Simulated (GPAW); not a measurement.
Set up this calculation in GPAW 26.7.0, as an ASE script.

* Task: single point
* Functional: PBE
* Potentials or basis: GPAW PAW data sets (gpaw-data 1.2.1)
* Cutoff: 600 eV
* Basis: pw
* k mesh: 8 × 8 × 8
* Occupations: gaussian, width 0.03 eV
* Spin: no spin polarisation
* Maxiter: 150

Si:

```
CELL_PARAMETERS angstrom
0.00000 2.72185 2.72185
2.72185 0.00000 2.72185
2.72185 2.72185 0.00000
ATOMIC_POSITIONS crystal
Si 0.50000 0.50000 0.50000
Si 0.75000 0.75000 0.75000
```

The input as run:

run.py

```python
from ase import Atoms
from ase.dft.bandgap import bandgap
from ase.io import write
from ase.units import GPa
from gpaw import GPAW, PW

atoms = Atoms(['Si', 'Si'],
              cell=[[0.0, 2.7218511865, 2.7218511865],
                    [2.7218511865, 0.0, 2.7218511865],
                    [2.7218511865, 2.7218511865, 0.0]],
              scaled_positions=[[0.5, 0.5, 0.5],
                                [0.75, 0.75, 0.75]],
              pbc=True)

calc = GPAW(mode=PW(600),
            xc='PBE',
            kpts={'size': (8, 8, 8), 'gamma': True},
            occupations={'name': 'methfessel-paxton', 'order': 0, 'width': 0.03},
            nbands=11,
            convergence={'density': 1e-05, 'energy': 1e-05},
            maxiter=150,
            txt='gpaw.txt')
atoms.calc = calc
energy = atoms.get_potential_energy()
forces = atoms.get_forces()
stress = atoms.get_stress()
calc.write('gs.gpw')
write('result.traj', atoms)
print(f'Energy: {energy:.6f} eV')
print('Forces (eV/A):')
print(forces.round(4))
print('Stress (GPa):', (stress / GPa).round(3))
print('Fermi level:', round(calc.get_fermi_level(), 4), 'eV')
print(f'Gap: {bandgap(calc)[0]:.4f} eV, direct: {bandgap(calc, direct=True)[0]:.4f} eV')
```

Potentials or basis: GPAW PAW data sets (gpaw-data 1.2.1), pw.

The run is started by

```console
$ OMP_NUM_THREADS=1 python run.py
```

Results of the run:

The pressure is 1.6 GPa. The band gap on the k mesh is 0.62 eV, indirect (least direct gap 2.56 eV).

Run time: 7.2 s on 1 thread of Arm Neoverse V2 (shared host), peak memory 0.14 GiB.
